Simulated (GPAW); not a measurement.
Runs of GPAW 26.7.0 on Fe2Ge. The structure is hexagonal, space group P6/mmm (No. 191). The conventional cell has a = 4.164 Å, b = 4.164 Å, c = 2.626 Å, α = 90.00°, β = 90.00°, γ = 120.00°. Around Ge (site symmetry 6/mmm) lie 2 Ge at 2.63 Å and 12 Fe at 2.74 Å. Fe (site symmetry -6m2) is surrounded by 5 Fe at 2.40 to 2.63 Å and 6 Ge at 2.74 Å. The cell comes from a database or a generator and needn't be the stable form of this composition.

```csv
task,level,potentials or basis,cell,k mesh,band path,band points,gap on the mesh (eV),pressure (GPa),moment (μB)
band structure,PBEsol,"PAW data sets generated in the run's folder for this functional, pw",as given,6 × 6 × 8,"GMKGALHA,LM,KH",100,-,-5.8,4.98
single point,PBEsol,"PAW data sets generated in the run's folder for this functional, pw",as given,7 × 7 × 10,-,-,none,-5.8,(a)
single point,PBEsol,"PAW data sets generated in the run's folder for this functional, pw","atoms moved at random, drawn with an rms of 0.05 Å",7 × 7 × 10,-,-,none,-5.8,5.02
band structure,LDA,"the program's PAW data sets (release 1.2.1) made for this functional, pw",as given,6 × 6 × 8,"GMKGALHA,LM,KH",100,-,-13.2,4.80
```

Alike in all rows: spin collinear, ferromagnetic start; cutoff (eV) 600; smearing fermi-dirac 0.05 eV.

**Question.** Fill in the values left out.

**Answer.** (a) 5.03.

A k mesh can miss the band edges, and the runs leave out spin-orbit coupling on Ge.

A gap of «none» marks a metal or a gap under the smearing width.

Wall-clock times with 3 atoms in the input: LDA band structure, 1.8 min; PBEsol band structure, 1.8 min; PBEsol single point (2 runs), 54 s to 4.7 min each. They ran on one thread of Arm Neoverse V2. The times give a sense of scale, and aren't a controlled comparison. The hosts were shared, so the times are rough.
